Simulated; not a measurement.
# InP (P6_3mc): a series of runs

One crystal, InP, is run at these levels: PBE+D3(BJ), PBE+D4; tasks: relaxation of cell and atoms.

Everything below comes from runs of the program. Logs are shortened: lines on timing, memory, paths and dates and some standing lists are left out, and cuts for length are marked.

### Step 1. Starting point

The structure is hexagonal, space group P6_3mc (No. 186). The conventional cell has a = 4.168 Å, b = 4.168 Å, c = 6.840 Å, α = 90.00°, β = 90.00°, γ = 120.00°. In (site symmetry 3m) is surrounded by 4 P at 2.55 to 2.56 Å. P (site symmetry 3m) has 4 In at 2.55 to 2.56 Å as nearest neighbours.

Measurements of this composition are mostly on another form, of space group No. 216.

### Step 2. Relaxation of cell and atoms, PBE+D3(BJ)

input.yaml

```yaml
crystal:
  lattice:
    - [4.1681106533, 0.0, 0.0]
    - [-2.0840553266, 3.6096897115, 0.0]
    - [0.0, 0.0, 6.83999007]
  atoms:
    - { symbol: In, position: [0.3333333333, 0.6666666667, 0.00019625] }
    - { symbol: In, position: [0.6666666667, 0.3333333333, 0.50019625] }
    - { symbol: P, position: [0.3333333333, 0.6666666667, 0.37480475] }
    - { symbol: P, position: [0.6666666667, 0.3333333333, 0.87480475] }
hamiltonian:
  xc: pbe
  pseudopotentials: { kind: paw }
  dispersion: d3bj
kpoints:
  mp_grid: { grid: [7, 7, 4] }
scf:
  occupations: { method: fermi_dirac, width: 0.05 }
output:
  forces: true
  stress: true
  eigenvalues: true
relax:
  f_tol: 0.01
  max_steps: 40
  cell: { stress_tol: 0.05 }
```

Potentials or basis: built-in PAW.

Launch:

```console
$ dft run input.yaml --threads 2 --pin off --max-ram 5632MiB --backend cpu --events-out ev --progress --plain --runs-dir out
```

The log of the run:

```text
Warning: RAYON_NUM_THREADS=2 ignored (pool sized by the plan → 2); use --threads N
Engine: dft, x86_64-unknown-linux-gnu
Pseudopotentials: kind: paw
Pseudopotential: In, paw, valence charge 13, recommended cutoff 420 eV (normal), In.paw
Pseudopotential: P, paw, valence charge 5, recommended cutoff 420 eV (normal), P.paw
Functional definition: PBE
  parameter kappa = 0.804
  parameter beta = 0.06672455060314922
  exchange = pbe_x(kappa = kappa, mu = beta*pi^2/3)
  correlation = pbe_c(beta = beta)
Crystal: 4 atoms, lattice volume = 102.912 Å³
Basis set: ecut = 420 eV, 1985 PW (Γ), exchange–correlation on 60×60×96 points (8 copies of the dense FFT grid, shifted against one another)
Bands: 22, of which v1, the nominal top of the filled ones, is band 18 counted from 1 (17 counted from 0)
Symmetry: 12 space group operations
Space group: P63mc (ITA 186), of the structure as read, at distance tolerance 4.7e-5 Å
k-points: 24 of 196 (time reversal used)
Non-local potential: In, projectors of the file, l = 0: 2, l = 1: 2, l = 2: 2, l = 3: 2
Non-local potential: P, projectors of the file, l = 0: 2, l = 1: 2, l = 2: 2
PAW form: soft (Blöchl's): semilocal exchange-correlation on the pseudo side does not see the compensation charge
PAW one-centre angular grid: In, 590 points (default); XC on 64 Gauss nodes
PAW one-centre angular grid: P, 110 points (default); XC on 64 Gauss nodes
Initial density: superposition of atomic densities (neutral atoms: chi_scale 0, normalization atom), corrected by the library's trained network
Initial wavefunctions: pseudopotential atomic-orbital guess
Functional: x = pbe(κ = 0.804, μ = 0.2195149727645171), c = pbe(β = 0.06672455060314922)
SCF iter   1: F=—  HF=-12709.204167 eV  |F-HF|=—  |Δ(HF+E_count)|=         —  Δρ=1.83e-3  dr2=7.23e-3  ethr=1.77e-3  ⟨swp⟩=7.1  Hψ=2815  notcnv=0
preconditioner: auto → Resta (q_TF=auto, 2.290 Å⁻¹)  ε∞=3.8  [insulator: Δε(μ)=0.642 eV  Ē_g=13.236 eV  σ=0.050 eV  W_gap=1.00  n_scr=22 (ndim 8)  ℏωp=22.0 eV  f_vac=0.034  D(μ)=0.00/eV (n_scr^D=0)  ε∞_Penn≈3.8]
SCF iter   2: F=—  HF=-12709.197754 eV  |F-HF|=—  |Δ(HF+E_count)|=   6.41e-3  Δρ=9.10e-4  dr2=1.06e-3  ethr=2.01e-5  ⟨swp⟩=2.6  Hψ=1197  notcnv=0
SCF iter   3: F=—  HF=-12709.197593 eV  |F-HF|=—  |Δ(HF+E_count)|=   1.61e-4  Δρ=2.92e-4  dr2=1.68e-4  ethr=2.95e-6  ⟨swp⟩=3.0  Hψ=980  notcnv=0
SCF iter   4: F=—  HF=-12709.197647 eV  |F-HF|=—  |Δ(HF+E_count)|=   5.38e-5  Δρ=1.32e-4  dr2=2.41e-5  ethr=4.67e-7  ⟨swp⟩=2.0  Hψ=684  notcnv=0
SCF iter   5: F=—  HF=-12709.197668 eV  |F-HF|=—  |Δ(HF+E_count)|=   2.10e-5  Δρ=2.51e-5  dr2=7.40e-7  ethr=6.69e-8  ⟨swp⟩=3.0  Hψ=1110  notcnv=0
SCF iter   6: F=-12709.197669 eV  HF=-12709.197669 eV  |F-HF|=8.24e-8  |Δ(HF+E_count)|=   1.04e-6  Δρ=4.14e-6  dr2=2.53e-8  ethr=2.78e-10  ⟨swp⟩=8.0  Hψ=2755  notcnv=0
SCF 1 converged in 6 iterations: F = -12709.197669 eV  dr2 = 2.53e-8
relax step   1: F+E_penalty+E_count = -12709.19766886 eV  Δ(F+E_penalty+E_count) = +0.000e0 eV  max|allowed force component| = 4.487e-3 eV/Å  Δτ_max = 0.0000 Å  P = -0.358 GPa  Ω = 102.912 Å³  (6 SCF iters, dr2 threshold 1.00e-7 eV, accepted)
Crystal: 4 atoms, lattice volume = 102.207 Å³
Basis set: ecut = 420 eV, 1973 PW (Γ), exchange–correlation on 60×60×96 points (8 copies of the dense FFT grid, shifted against one another)
Initial density: handed on by an earlier stage of this run
Initial wavefunctions: those handed on with the density
iter 1 solved again at ethr=5.11e-7 eV; its pass at ethr=3.10e-3 eV (dr2=1.84e-4 eV) is discarded
SCF iter   1: F=—  HF=-12709.198508 eV  |F-HF|=—  |Δ(HF+E_count)|=         —  Δρ=3.10e-4  dr2=1.77e-4  ethr=5.11e-7  ⟨swp⟩=3.0  Hψ=3259  notcnv=0
preconditioner: auto → Resta (q_TF=auto, 2.293 Å⁻¹)  ε∞=3.8  [insulator: Δε(μ)=0.694 eV  Ē_g=13.244 eV  σ=0.050 eV  W_gap=1.00  n_scr=22 (ndim 8)  ℏωp=22.0 eV  f_vac=0.029  D(μ)=0.00/eV (n_scr^D=0)  ε∞_Penn≈3.8]
SCF iter   2: F=—  HF=-12709.198460 eV  |F-HF|=—  |Δ(HF+E_count)|=   4.77e-5  Δρ=1.45e-4  dr2=3.37e-5  ethr=4.91e-7  ⟨swp⟩=2.0  Hψ=648  notcnv=0
SCF iter   3: F=—  HF=-12709.198458 eV  |F-HF|=—  |Δ(HF+E_count)|=   1.80e-6  Δρ=4.35e-5  dr2=2.89e-6  ethr=9.36e-8  ⟨swp⟩=2.0  Hψ=698  notcnv=0
SCF iter   4: F=-12709.198460 eV  HF=-12709.198460 eV  |F-HF|=1.84e-7  |Δ(HF+E_count)|=   1.95e-6  Δρ=1.19e-5  dr2=2.38e-7  ethr=9.53e-10  ⟨swp⟩=5.4  Hψ=2751  notcnv=0
SCF 2 converged in 4 iterations: F = -12709.198460 eV  dr2 = 2.38e-7
relax step   2: F+E_penalty+E_count = -12709.19846029 eV  Δ(F+E_penalty+E_count) = -7.914e-4 eV  max|allowed force component| = 4.206e-4 eV/Å  Δτ_max = 0.0010 Å  P = +0.082 GPa  Ω = 102.207 Å³  energy of the carried Pulay correction = +1.644e-4 eV  (4 SCF iters, dr2 threshold 3.43e-7 eV, accepted)
Crystal: 4 atoms, lattice volume = 102.338 Å³
iter 1 solved again at ethr=1.43e-8 eV; its pass at ethr=3.10e-3 eV (dr2=5.14e-6 eV) is discarded
SCF iter   1: F=—  HF=-12709.198470 eV  |F-HF|=—  |Δ(HF+E_count)|=         —  Δρ=5.70e-5  dr2=5.59e-6  ethr=1.43e-8  ⟨swp⟩=3.0  Hψ=3245  notcnv=0
preconditioner: auto → Resta (q_TF=auto, 2.292 Å⁻¹)  ε∞=3.8  [insulator: Δε(μ)=0.684 eV  Ē_g=13.242 eV  σ=0.050 eV  W_gap=1.00  n_scr=22 (ndim 8)  ℏωp=22.0 eV  f_vac=0.030  D(μ)=0.00/eV (n_scr^D=0)  ε∞_Penn≈3.8]
SCF iter   2: F=—  HF=-12709.198464 eV  |F-HF|=—  |Δ(HF+E_count)|=   6.82e-6  Δρ=2.55e-5  dr2=8.40e-7  ethr=1.43e-8  ⟨swp⟩=2.0  Hψ=674  notcnv=0
SCF iter   3: F=—  HF=-12709.198463 eV  |F-HF|=—  |Δ(HF+E_count)|=   1.45e-7  Δρ=7.29e-6  dr2=5.64e-8  ethr=2.33e-9  ⟨swp⟩=2.0  Hψ=699  notcnv=0
SCF iter   4: F=-12709.198463 eV  HF=-12709.198463 eV  |F-HF|=1.36e-9  |Δ(HF+E_count)|=   8.49e-9  Δρ=1.50e-6  dr2=4.02e-9  ethr=5.24e-11  ⟨swp⟩=6.0  Hψ=2235  notcnv=0
SCF 3 converged in 4 iterations: F = -12709.198463 eV  dr2 = 4.02e-9
relax step   3: F+E_penalty+E_count = -12709.19846342 eV  Δ(F+E_penalty+E_count) = -3.125e-6 eV  max|allowed force component| = 8.737e-5 eV/Å  Δτ_max = 0.0002 Å  P = -0.001 GPa  Ω = 102.338 Å³  energy of the carried Pulay correction = +1.338e-4 eV  (4 SCF iters, dr2 threshold 1.89e-8 eV, accepted)
Initial wavefunctions: pseudopotential atomic-orbital guess (no wavefunctions were taken with the density)
iter 1 solved again at ethr=8.73e-7 eV; its pass at ethr=3.10e-3 eV (dr2=3.14e-4 eV) is discarded
SCF iter   1: F=—  HF=-12709.198353 eV  |F-HF|=—  |Δ(HF+E_count)|=         —  Δρ=6.27e-6  dr2=1.11e-8  ethr=8.73e-7  ⟨swp⟩=3.2  Hψ=4238  notcnv=0
eigensolver tolerance schedule: the retry pair's looser diagonalisation over-reported the residual by 28436.35 of it (diagonalisation noise at an unbounded share of the residual, at the tolerance the schedule requests for it); recorded, not acted on — ethr = c·dr2/N_el stays at c = 1.0e-1
preconditioner: auto → Resta (q_TF=auto, 2.292 Å⁻¹)  ε∞=3.8  [insulator: Δε(μ)=0.685 eV  Ē_g=13.241 eV  σ=0.050 eV  W_gap=1.00  n_scr=22 (ndim 8)  ℏωp=22.0 eV  f_vac=0.030  D(μ)=0.00/eV (n_scr^D=0)  ε∞_Penn≈3.8]
SCF iter   2: F=—  HF=-12709.198347 eV  |F-HF|=—  |Δ(HF+E_count)|=   5.80e-6  Δρ=4.48e-6  dr2=5.52e-9  ethr=3.07e-11  ⟨swp⟩=3.8  Hψ=1432  notcnv=0
SCF iter   3: F=—  HF=-12709.198347 eV  |F-HF|=—  |Δ(HF+E_count)|=   2.30e-9  Δρ=1.30e-6  dr2=1.24e-9  ethr=1.53e-11  ⟨swp⟩=2.7  Hψ=933  notcnv=0
SCF iter   4: F=—  HF=-12709.198347 eV  |F-HF|=—  |Δ(HF+E_count)|=   1.09e-9  Δρ=1.07e-6  dr2=6.50e-10  ethr=3.45e-12  ⟨swp⟩=3.0  Hψ=984  notcnv=0
SCF iter   5: F=—  HF=-12709.198347 eV  |F-HF|=—  |Δ(HF+E_count)|=  2.46e-10  Δρ=2.92e-7  dr2=4.98e-11  ethr=1.80e-12  ⟨swp⟩=2.0  Hψ=815  notcnv=0
SCF iter   6: F=-12709.198347 eV  HF=-12709.198347 eV  |F-HF|=5.46e-12  |Δ(HF+E_count)|=  3.64e-12  Δρ=5.37e-8  dr2=1.88e-12  ethr=1.00e-12  ⟨swp⟩=6.0  Hψ=2378  notcnv=0
SCF 4 converged in 6 iterations: F = -12709.198347 eV  dr2 = 1.88e-12
relax step   4: F+E_penalty+E_count = -12709.19834718 eV  Δ(F+E_penalty+E_count) = +1.162e-4 eV  max|allowed force component| = 9.501e-5 eV/Å  Δτ_max = 0.0000 Å  P = -0.001 GPa  Ω = 102.338 Å³  stress off target by 1.52e-3 GPa  SCF on the basis re-selected at this cell (its energy is not comparable with the rows above)  (6 SCF iters)
basis re-selected at this cell: Δ(F+E_penalty+E_count) = +1.162e-4 eV, ΔP = -0.000 GPa vs the last step (what re-selecting the basis moved, of the pressure what is left beyond the Pulay correction that the steps carried, after the strain that the cell walked since its last selection, with what the two solves' SCF thresholds leave and, on support functions, any second-order correction that the steps lacked; it is no measure of the basis error at this ecutwfc). This SCF's stress stands 1.52e-3 GPa from its target on what of the cell is left free (relax.cell.stress_tol is 5.00e-2 GPa) and its largest allowed force component is 9.50e-5 eV/Å (relax.f_tol is 1.00e-2 eV/Å): within both
SCF converged after 6 iterations
Free energy (F): -12709.198347 eV
Harris-Foulkes:  -12709.198347 eV  (|F-HF|=5.46e-12)
Internal energy: -12709.198334 eV  (E = F + TS)
E sigma→0 (E₀):  -12709.198340 eV
Entropy (-TS):   -0.000013 eV (-0.003 meV/atom)
Fermi energy:    7.199266 eV
--- Per-component energies (eV) ---
  E_band       = -110.263554
  E_kinetic    = 626.583586
  E_local      = -2821.246718  (includes V_loc(G=0)·N_el)
  E_nonlocal   = 802.897755
  E_hartree    = 1112.839612
  E_xc         = -552.915151
  E_vxc        = -319.366986  (∫ρ·V_xc dr)
  E_paw        = -9450.496208  (= ΣΔE_a)
  E_vpaw       = -624.810539  (= ΣTr[D̂ρ^β])
  E_aug_tail   = 0.000059  (compensation charges beyond the density's cutoff)
  E_ewald      = -2425.630895
  E_disp       = -1.230374  (pairwise vdW)
  E_smearing   = -0.000013  (= −TS)
  E_closure    = 0.000000  (closes the sum)
  Σ components = -12709.198347   (vs F -12709.198347, Δ=0.00e0)
--- Forces (eV/Å), atoms counted from 1 ---
  atom   1  In     0.00000000    -0.00000000     0.00009500
  atom   2  In    -0.00000000     0.00000000     0.00009500
  atom   3  P      0.00000000    -0.00000000    -0.00009501
  atom   4  P     -0.00000000     0.00000000    -0.00009501
  max |Σ_I F_I| component: 1.11e-8 eV/Å
--- Stress (GPa, compression-positive) ---
       -0.001373      -0.000000       0.000000
       -0.000000      -0.001373       0.000000
       -0.000000       0.000000      -0.001517
  P = ⅓ Tr σ = -0.0014 GPa (-0.014 kbar)
--- Band table (eV; the first three rows and the last of 24) ---
  k-point 0: bands = ["-7.4795", "-7.3663", "-7.3596", "-7.3596", "-7.3382", "-7.3382", "-7.2379", "-7.2379", "-7.2056", "-7.2056", "-4.6238", "-2.9475", "1.1371", "5.8261", "5.8261", "6.7246", "6.8356", "6.8356", "7.5206", "8.0529", "10.7916", "10.7916"]
  k-point 1: bands = ["-7.4634", "-7.3833", "-7.3572", "-7.3572", "-7.3421", "-7.3421", "-7.2325", "-7.2325", "-7.2097", "-7.2097", "-4.4512", "-3.3168", "1.8160", "5.2034", "5.9513", "5.9513", "6.6588", "6.6588", "8.2122", "8.6056", "10.9479", "10.9479"]
  k-point 2: bands = ["-7.4238", "-7.4238", "-7.3504", "-7.3504", "-7.3504", "-7.3504", "-7.2204", "-7.2204", "-7.2204", "-7.2204", "-3.9668", "-3.9668", "3.3585", "3.3585", "6.2803", "6.2803", "6.2803", "6.2803", "8.6206", "8.6206", "11.3828", "11.3828"]
  k-point 23: bands = ["-7.5007", "-7.5007", "-7.3090", "-7.3090", "-7.3022", "-7.3022", "-7.2313", "-7.2313", "-7.2175", "-7.2175", "-2.5140", "-2.5140", "1.2817", "1.2817", "3.8098", "3.8098", "5.3456", "5.3456", "9.3755", "9.3755", "11.5222", "11.5222"]
--- Relaxed structure (3 steps of the walk, 3 accepted, 1 SCFs on fresh bases) ---
  F+E_penalty+E_count = -12709.19834718 eV   max|allowed force component| = 9.501e-5 eV/Å   (the final SCF, on the basis selected at the relaxed cell)
  cell:  # Å, volume = 102.3378 Å³
    - [4.159250206527902, -2.8806175173657436e-11, -4.5680087826888755e-34]
    - [-2.079625103239004, 3.602016339563239, 2.036753663159495e-34]
    - [-7.496234460264136e-34, 0.0, 6.8308588897036095]
  atoms:
    - { symbol: In, position: [0.33333333333333337, 0.6666666666666666, 0.000319659545359875] }
    - { symbol: In, position: [0.6666666666666666, 0.3333333333333333, 0.5003196595453598] }
    - { symbol: P, position: [0.33333333333333337, 0.6666666666666666, 0.3746813404546402] }
    - { symbol: P, position: [0.6666666666666666, 0.3333333333333333, 0.8746813404546402] }
```

Run time: 15 s. Hardware: 2 threads of Intel Xeon at 2.70GHz, shared host; peak memory 0.4 GiB.

Results:

```
Free energy                            : -12709.1983 eV
Relaxed volume                         : 25.58 Å³/atom
Relaxed cell                           : a = 4.159 Å, b = 4.159 Å, c = 6.831 Å, α = 90.00°, β = 90.00°, γ = 120.00°
Space group after relaxing (to 0.05 Å) : P6_3mc (No. 186)
Energy gained by relaxing              : 0.2 meV/atom
Ionic steps                            : 4
Pressure after relaxing                : 0.0 GPa
Band gap on the k mesh                 : 0.68 eV, direct
```

Step by step:
```
step  energy change (eV)  largest force (eV/Å)  volume (Å³)
   1              0.0000                0.0045       102.91
   2             -0.0008                0.0004       102.21
   3             -0.0008                0.0001       102.34
   4             -0.0007                0.0001       102.34
```

Final structure:
```xyz
4
Lattice="4.1593 0.0000 0.0000 -2.0796 3.6020 0.0000 0.0000 0.0000 6.8309" Properties=species:S:1:pos:R:3 pbc="T T T"
In    0.0000    2.4013    0.0022
In    2.0796    1.2007    3.4176
P     0.0000    2.4013    2.5594
P     2.0796    1.2007    5.9748
```

Caveat: odd divisions of the mesh miss points on the zone boundary, where band edges often lie, so the gap on the mesh can be too wide; the plane-wave basis is chosen anew once the cell has moved, so the energies of steps on either side of that aren't comparable; spin-orbit coupling is left out, which moves the levels of the heavy elements.

### Step 3. Relaxation of cell and atoms, PBE+D4

input.yaml: that of step 2 with these lines changed.

```diff
@@ -13,3 +13,3 @@
   pseudopotentials: { kind: paw }
-  dispersion: d3bj
+  dispersion: d4
 kpoints:
@@ -22,2 +22,6 @@
   eigenvalues: true
+  write_density: true
+  write_potential: true
+  elf: true
+  volumetric_format: npy
 relax:
```

Potentials or basis: built-in PAW.

Launch:

```console
$ dft run input.yaml --threads 2 --pin off --max-ram 5632MiB --backend cpu --events-out ev --progress --plain --runs-dir out
```

The log of the run:

```text
Warning: RAYON_NUM_THREADS=2 ignored (pool sized by the plan → 2); use --threads N
[... 8 set-up lines as earlier in the session ...]
[... 93 lines left out ...]
  P = ⅓ Tr σ = -0.0020 GPa (-0.020 kbar)
--- Band table (eV; the first three rows and the last of 24) ---
  k-point 0: bands = ["-7.4684", "-7.3547", "-7.3480", "-7.3480", "-7.3265", "-7.3265", "-7.2258", "-7.2258", "-7.1935", "-7.1935", "-4.6175", "-2.9381", "1.1444", "5.8387", "5.8387", "6.7374", "6.8496", "6.8496", "7.5401", "8.0703", "10.8057", "10.8057"]
  k-point 1: bands = ["-7.4522", "-7.3719", "-7.3456", "-7.3456", "-7.3304", "-7.3304", "-7.2204", "-7.2204", "-7.1976", "-7.1976", "-4.4447", "-3.3082", "1.8245", "5.2163", "5.9641", "5.9641", "6.6725", "6.6725", "8.2296", "8.6243", "10.9621", "10.9621"]
  k-point 2: bands = ["-7.4125", "-7.4125", "-7.3387", "-7.3387", "-7.3387", "-7.3387", "-7.2083", "-7.2083", "-7.2083", "-7.2083", "-3.9594", "-3.9594", "3.3692", "3.3692", "6.2934", "6.2934", "6.2934", "6.2934", "8.6383", "8.6383", "11.3973", "11.3973"]
  k-point 23: bands = ["-7.4897", "-7.4897", "-7.2973", "-7.2973", "-7.2904", "-7.2904", "-7.2193", "-7.2193", "-7.2054", "-7.2054", "-2.5033", "-2.5033", "1.2910", "1.2910", "3.8188", "3.8188", "5.3562", "5.3562", "9.3901", "9.3901", "11.5358", "11.5358"]
--- Relaxed structure (3 steps of the walk, 3 accepted, 1 SCFs on fresh bases) ---
  F+E_penalty+E_count = -12709.29151459 eV   max|allowed force component| = 9.280e-5 eV/Å   (the final SCF, on the basis selected at the relaxed cell)
  cell:  # Å, volume = 102.2262 Å³
    - [4.157551584201411, -2.8794410741999842e-11, 3.954645022323372e-46]
    - [-2.078775792075769, 3.600545289477057, -4.945014563170658e-35]
    - [0.0, -1.874058615066034e-34, 6.8289842747420675]
  atoms:
    - { symbol: In, position: [0.33333333333333337, 0.6666666666666665, 0.0003377947387803395] }
    - { symbol: In, position: [0.6666666666666667, 0.3333333333333333, 0.5003377947387804] }
    - { symbol: P, position: [0.33333333333333337, 0.6666666666666665, 0.37466320526121966] }
    - { symbol: P, position: [0.6666666666666667, 0.3333333333333333, 0.8746632052612198] }
```

rho_z.tsv:

```text
# z_ang	rho[e/angstrom^3]
# format = dft-planar-average/11
# lattice	4.157551584	-0.000000000	0.000000000
# lattice	-2.078775792	3.600545289	-0.000000000
# lattice	0.000000000	-0.000000000	6.828984275
# sites	4
# site	49	0.000000000	2.400363526	0.002306795
# site	49	2.078775792	1.200181763	3.416798932
# site	15	0.000000000	2.400363526	2.558569137
# site	15	2.078775792	1.200181763	5.973061274
0.000000	8.871439e-1
0.142271	8.052151e-1
0.284541	6.462673e-1
0.426812	4.634904e-1
0.569082	3.042278e-1
0.711353	1.927911e-1
[... 40 lines left out ...]
6.544443	7.574040e-1
6.686714	8.650151e-1
```

v_z.tsv:

```text
# z_ang	v_es[eV]	v_tot[eV]
# format = dft-planar-average/11
# xc	pbe
# density_cutoff_ev	1680
# datasets	In=:simpson_from_first_knot:soft	P=:simpson_from_first_knot:soft
# lattice	4.157551584	-0.000000000	0.000000000
# lattice	-2.078775792	3.600545289	-0.000000000
# lattice	0.000000000	-0.000000000	6.828984275
# sites	4
# site	49	0.000000000	2.400363526	0.002306795
# site	49	2.078775792	1.200181763	3.416798932
# site	15	0.000000000	2.400363526	2.558569137
# site	15	2.078775792	1.200181763	5.973061274
0.000000	-5.768738e-1	-1.245170e1
0.142271	2.329331e-1	-1.113581e1
0.284541	1.196243e0	-9.458881e0
0.426812	2.424394e0	-7.344303e0
0.569082	3.918383e0	-4.846607e0
0.711353	5.570668e0	-2.189893e0
[... 40 lines left out ...]
6.544443	-2.382298e0	-1.454391e1
6.686714	-1.447260e0	-1.358997e1
```

Run time: 12 s. Hardware: 2 threads of Intel Xeon at 2.70GHz, shared host; peak memory 0.41 GiB.

What came out:

```yaml
Free_energy: -12709.2915 eV
Relaxed_volume: 25.56 Å³/atom
Relaxed_cell: a = 4.158 Å, b = 4.158 Å, c = 6.829 Å, α = 90.00°, β = 90.00°, γ = 120.00°
Space_group_after_relaxing_to_0.05_Å: P6_3mc (No. 186)
Energy_gained_by_relaxing: 0.2 meV/atom
Ionic_steps: 4
Pressure_after_relaxing: 0.0 GPa
Band_gap_on_the_k_mesh: 0.69 eV, direct
```

The path:
```
step  energy change (eV)  largest force (eV/Å)  volume (Å³)
   1              0.0000                0.0049       102.91
   2             -0.0011                0.0004       102.07
   3             -0.0011                0.0001       102.23
   4             -0.0010                0.0001       102.23
```

Final structure:
```cif
data_structure
_symmetry_space_group_name_H-M 'P 1'
_symmetry_Int_Tables_number 1
_cell_length_a 4.1576
_cell_length_b 4.1576
_cell_length_c 6.8290
_cell_angle_alpha 90.000
_cell_angle_beta 90.000
_cell_angle_gamma 120.000
_cell_volume 102.23
loop_
_atom_site_label
_atom_site_type_symbol
_atom_site_fract_x
_atom_site_fract_y
_atom_site_fract_z
_atom_site_occupancy
In1 In 0.33333 0.66667 0.00034 1
In2 In 0.66667 0.33333 0.50034 1
P1 P 0.33333 0.66667 0.37466 1
P2 P 0.66667 0.33333 0.87466 1
```

Caveat: odd divisions of the mesh miss points on the zone boundary, where band edges often lie, so the gap on the mesh can be too wide; the plane-wave basis is chosen anew once the cell has moved, so the energies of steps on either side of that aren't comparable; spin-orbit coupling is left out, which moves the levels of the heavy elements.
